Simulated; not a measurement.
# LaRuSi (LaSiRu-type): a single-point run

The task is a single-point run on LaRuSi (LaSiRu-type). The structure is shown as the input types it.

Computed with an electronic-structure code (Kohn-Sham DFT, with the functional, basis and potentials that each input names (as first typed), unless a step's input says otherwise).

1 further run of the same task is left out (set aside as unsound or not needed).

## 1. The system as given

It takes space group P4/nmm (No. 129, tetragonal). Conventional cell: a = 4.245 Å, b = 4.245 Å, c = 7.189 Å, α = 90.00°, β = 90.00°, γ = 90.00°. La (site symmetry 4mm) has 4 Ru at 3.10 Å and 5 Si at 3.19 to 3.42 Å as nearest neighbours. Around Si (site symmetry 4mm) lie 4 Ru at 2.42 Å and 5 La at 3.19 to 3.42 Å. Ru (site symmetry -4m2) is surrounded by 4 Si at 2.42 Å.

Structure file:

```
La Si Ru
1.0
     4.24514    0.00000    0.00000
     0.00000    4.24514    0.00000
     0.00000    0.00000    7.18936
La Si Ru
2 2 2
Direct
  0.50000 0.00000 0.68615
  0.00000 0.50000 0.31385
  0.50000 0.00000 0.16238
  0.00000 0.50000 0.83762
  0.00000 0.00000 0.00000
  0.50000 0.50000 0.00000
```

## 2. Input and run

input.yaml

```yaml
crystal:
  lattice:
    - [4.245144573, 0.0, 0.0]
    - [0.0, 4.245144573, 0.0]
    - [0.0, 0.0, 7.1893583325]
  atoms:
    - { symbol: La, position: [0.5, 0.0, 0.6861505987] }
    - { symbol: La, position: [0.0, 0.5, 0.3138494013] }
    - { symbol: Si, position: [0.5, 0.0, 0.1623831113] }
    - { symbol: Si, position: [0.0, 0.5, 0.8376168887] }
    - { symbol: Ru, position: [0.0, 0.0, 0.0] }
    - { symbol: Ru, position: [0.5, 0.5, 0.0] }
basis:
  ecutwfc: 500
  ecutrho_ratio: 4
kpoints:
  mp_grid: { grid: [8, 8, 4] }
hamiltonian:
  xc: r2scan
  hubbard: { sites: [{ species: La, l: f, u_eff: 20.0 }] }
scf:
  occupations: { method: gaussian, width: 0.05 }
  max_iter: 75
output:
  forces: true
  stress: true
```

Launch:

```sh
dft run input.yaml --threads 4 --pin off --max-ram 8192MiB --backend cpu --events-out ev --progress --plain --runs-dir out
```

Output, cut to the lines that bear on the results:

```text
Warning: RAYON_NUM_THREADS=4 ignored (pool sized by the plan → 4); use --threads N
La: projections on atomic orbitals take those of the free atom [Kr 4d10] 4f0 5s2 5p6 5d1 6s2, of charge +0.00 (hamiltonian.pseudopotentials.projection_atoms); the dataset's partial waves leave at most 1.9e-5 of an orbital's norm unspanned inside its sphere
Si: projections on atomic orbitals take those of the free atom [Ne] 3s2 3p2, of charge +0.00 (hamiltonian.pseudopotentials.projection_atoms); the dataset's partial waves leave at most 6.1e-8 of an orbital's norm unspanned inside its sphere
Ru: projections on atomic orbitals take those of the free atom [Ar 3d10] 4s2 4p6 4d7 5s1, of charge +0.00 (hamiltonian.pseudopotentials.projection_atoms); the dataset's partial waves leave at most 8.1e-6 of an orbital's norm unspanned inside its sphere
[...]
Pseudopotentials: kind: paw
Pseudopotential: La, paw, valence charge 11, recommended cutoff 500 eV (meta_gga), La.paw
Pseudopotential: Si, paw, valence charge 4, recommended cutoff 500 eV (meta_gga), Si.paw
Pseudopotential: Ru, paw, valence charge 16, recommended cutoff 500 eV (meta_gga), Ru.paw
Functional definition: r2SCAN
[...]
Crystal: 6 atoms, lattice volume = 129.561 Å³
Basis set: ecut = 500 eV, 3291 PW (Γ), exchange–correlation on 128×128×216 points (64 copies of the dense FFT grid, shifted against one another)
Bands: 37, of which v1, the nominal top of the filled ones, is band 31 counted from 1 (30 counted from 0)
Symmetry: 16 space group operations
Space group: P4/nmm (ITA 129), of the structure as read, at distance tolerance 5.1e-5 Å
k-points: 45 of 256
[...]
SCF iter   1: F=—  HF=-25606.577922 eV  |F-HF|=—  |Δ(HF+E_count)|=         —  Δρ=2.10e-1  dr2=1.70e2  dr2_τ=4.28e0  ethr=3.10e-3  ⟨swp⟩=8.0  Hψ=7903  notcnv=0
[...]
SCF iter  11: F=-25592.845285 eV  HF=-25592.845285 eV  |F-HF|=1.99e-8  |Δ(HF+E_count)|=   4.58e-7  Δρ=6.59e-6  dr2=5.99e-8  dr2_τ=3.73e-9  ethr=1.61e-10  ⟨swp⟩=16.4  Hψ=12210  notcnv=0
[...]
SCF converged after 11 iterations
Free energy (F): -25592.845285 eV
[...]
E sigma→0 (E₀):  -25592.843836 eV
Entropy (-TS):   -0.002899 eV (-0.483 meV/atom)
Fermi energy:    13.398317 eV
[...]
--- Forces (eV/Å), atoms counted from 1 ---
  atom   1  La    -0.00000000     0.00000000    -0.61870203
  atom   2  La    -0.00000000     0.00000000     0.61870203
  atom   3  Si     0.00000000     0.00000000    -0.15229380
  atom   4  Si     0.00000000     0.00000000     0.15229380
  atom   5  Ru     0.00000000     0.00000000     0.00000000
  atom   6  Ru     0.00000000     0.00000000     0.00000000
[...]
--- Stress (GPa, compression-positive) ---
        2.157492       0.000000       0.000000
        0.000000       2.157492       0.000000
        0.000000       0.000000       4.143223
  P = ⅓ Tr σ = 2.8194 GPa (28.194 kbar)
Occupation matrices written to <dir>
```

Run time: 13 s. Hardware: 4 threads of Arm Neoverse V2, shared host; peak memory 1.1 GiB.

## 3. Can this be trusted?

The run converged and reported no error, with warnings (filled band counts differ across k points). Convergence says nothing about whether the input makes sense.

Look at the input: hamiltonian.hubbard.sites is [{species: La, l: f, u_eff: 20.0}]. The U is far outside the few eV that correlated shells need; it reshapes the shell's occupations.

The test: delete hamiltonian.hubbard.sites.

## 4. Second run, to compare

Level of this run: DFT r2SCAN, scalar-relativistic, plane waves, PAW.

Besides the cure, the input differs in scf.max_iter, kpoints.band_path, scf.n_extra_bands, output requests.

input.yaml: that of step 2 with these lines changed.

```diff
@@ -17,8 +17,13 @@
   mp_grid: { grid: [8, 8, 4] }
+  band_path:
+    path:
+      - [[0.0, 0.0, 0.0], [0.0, 0.5, 0.0], [0.5, 0.5, 0.0], [0.0, 0.0, 0.0], [0.0, 0.0, 0.5], [0.0, 0.5, 0.5], [0.5, 0.5, 0.5], [0.0, 0.0, 0.5]]
+      - [[0.0, 0.5, 0.0], [0.0, 0.5, 0.5]]
+      - [[0.5, 0.5, 0.0], [0.5, 0.5, 0.5]]
+    npoints: 14
 hamiltonian:
   xc: r2scan
-  hubbard: { sites: [{ species: La, l: f, u_eff: 20.0 }] }
 scf:
   occupations: { method: gaussian, width: 0.05 }
-  max_iter: 75
+  n_extra_bands: 26
 output:
@@ -26 +31,10 @@
   stress: true
+  eigenvalues: true
+  populations: true
+  hubbard: { sites: [{ species: La, l: f }] }
+  dos: { projected: true, de: 0.02, nscf_kmesh: { grid: [12, 12, 6] } }
+  bader: true
+  write_density: true
+  write_potential: true
+  elf: true
+  volumetric_format: npy
```

Launch:

```sh
dft run input.yaml --threads 4 --pin off --max-ram 8192MiB --backend cpu --events-out ev --progress --plain --runs-dir out
```

The main lines of its log:

```text
[...]
Basis set: ecut = 500 eV, 3291 PW (Γ), exchange–correlation on 128×128×216 points (64 copies of the dense FFT grid, shifted against one another)
[...]
k-points: 45 of 256
[...]
SCF iter   1: F=—  HF=-25593.885525 eV  |F-HF|=—  |Δ(HF+E_count)|=         —  Δρ=9.42e-3  dr2=2.61e-1  dr2_τ=5.58e-2  ethr=1.77e-3  ⟨swp⟩=5.3  Hψ=9543  notcnv=0  defer=270
preconditioner: auto → Resta (q_TF=auto, 2.413 Å⁻¹)  ε∞=5.1  [insulator: Δε(μ)=0.058 eV  Ē_g=10.431 eV  σ=0.050 eV  W_gap=0.58  n_scr=36 (ndim 8)  ℏωp=21.1 eV  f_vac=0.000  D(μ)=2.45/eV (n_scr^D=16)  ε∞_Penn≈5.1]
SCF iter   2: F=—  HF=-25593.992703 eV  |F-HF|=—  |Δ(HF+E_count)|=   1.07e-1  Δρ=6.44e-3  dr2=6.01e-2  dr2_τ=1.09e-2  ethr=4.21e-4  ⟨swp⟩=2.9  Hψ=4182  notcnv=0  defer=945
[...]
SCF iter   8: F=—  HF=-25593.987755 eV  |F-HF|=—  |Δ(HF+E_count)|=   3.00e-6  Δρ=9.17e-6  dr2=2.86e-7  dr2_τ=2.70e-9  ethr=4.89e-9  ⟨swp⟩=2.0  Hψ=2604  notcnv=0  defer=945
SCF iter   9: F=-25593.987756 eV  HF=-25593.987756 eV  |F-HF|=7.73e-9  |Δ(HF+E_count)|=   1.78e-7  Δρ=3.21e-6  dr2=2.68e-8  dr2_τ=8.17e-10  ethr=1.61e-10  ⟨swp⟩=14.4  Hψ=19828  notcnv=0
[...]
SCF converged after 9 iterations
Free energy (F): -25593.987756 eV
[...]
E sigma→0 (E₀):  -25593.985997 eV
[...]
Fermi energy:    13.326385 eV
[...]
  P = ⅓ Tr σ = 0.0185 GPa (0.185 kbar)
[...]
```

Wall time 46 s (4 threads of Arm Neoverse V2, shared host); peak memory 1.1 GiB.

Density in a lattice plane of the grid's cell (edges 4.25 and 7.19 Å, at 0.000 of the third edge), which holds La and Si and Ru.

Values in e/Å³, 12 rows by 8 columns:
```
 4.67  1.98  0.35  0.16  0.14  0.16  0.35  1.98
 0.35  0.27  0.23  0.40  0.60  0.40  0.23  0.27
 0.12  0.14  0.48  1.55  1.62  1.55  0.48  0.14
 0.07  0.10  0.65  1.65  1.32  1.65  0.65  0.10
 0.05  0.07  0.27  1.06  1.48  1.06  0.27  0.07
 0.05  0.05  0.07  0.15  0.21  0.15  0.07  0.05
 0.05  0.05  0.07  0.09  0.11  0.09  0.07  0.05
 0.07  0.07  0.12  0.20  0.24  0.20  0.12  0.07
 0.12  0.14  0.23  0.37  0.36  0.37  0.23  0.14
 0.35  0.32  0.38  0.29  0.04  0.29  0.38  0.32
 4.67  2.03  0.55  0.44  0.29  0.44  0.55  2.03
10.04  6.02  0.65  0.29  0.26  0.29  0.65  6.02
```
Columns run along the first of these edges and rows up along the second, over one cell in 8 and 12 even steps from the bottom left corner. Atoms in the plane (fractional): La at (0.50, 0.69), Si at (0.50, 0.16), Ru at (0.00, 0.00).

ELF in the same plane.

Ten even steps from ' ' (0.03) to '@' (0.89):
```
++##**--::::::::::::::--**##
++++==::::..      ..::::==++
::::::::..::------::..::::::
----::..==##%%%%%%##==..::--
--::..--##@@##++##@@##--..::
......++@@%%::  ::%%@@++....
..  ..++@@%%--  --%%@@++..  
..    --%%@@%%##%%@@%%--    
::..  ..==##%%%%%%##==..  ..
::::..    ..::::::..    ..::
::::::..................::::
....::--++****##****++--::..
....::==##%%@@@@@@%%##==::..
..::--++##@@@@@@@@@@##++--::
----==**##%%######%%##**==--
----==**##++--==--++##**==--
::::--++##==::++::==##++--::
++++====****--..--****====++
++##**--==**++++++**==--**##
..++##==::==++++++==::==##++
```
Columns run along the first of these edges and rows up along the second, over one cell in 14 and 20 even steps from the bottom left corner. Atoms in the plane (fractional): La at (0.50, 0.69), Si at (0.50, 0.16), Ru at (0.00, 0.00).

Both are smooth fields of the valence electrons: close to the nuclei they are not physical.

Maxima of ELF outside the ion cores: 0.90 beside Si, off the lines to its neighbours, 1.0 Å from Si.

```
       run     ending                                          energy change  pressure (GPa)  gap (eV)  force (eV/Å)  cycles  time
 first try  converged  +190.4 meV/atom (U changed: no physical gain or loss)             2.8      0.00          0.62      11  13 s
second try  converged                                                      0             0.0      0.00          0.00       9  46 s
```

## 5. Outcome

| quantity | value |
| --- | --- |
| first try | converged, 11 SCF cycles |
| fault in the input | unphysical U |
| second try | converged, 9 SCF cycles |
| energy (zero set by the potentials) | -25593.9878 eV |
| pressure | 0.02 GPa |
| gap on the mesh | none (metal on this mesh) |
| largest force | 0.004 eV/Å |

In words: Both runs converge, but their results differ; on mending, the pressure goes from 2.8 to 0.0 GPa, the largest force goes from 0.62 to 0.00 eV/Å. Only the second answers the question as it was meant. The largest force in the second run is 0.004 eV/Å, so the atoms are close to their relaxed places. The reference has no spin polarisation; with Ru present, a magnetic state may lie lower.
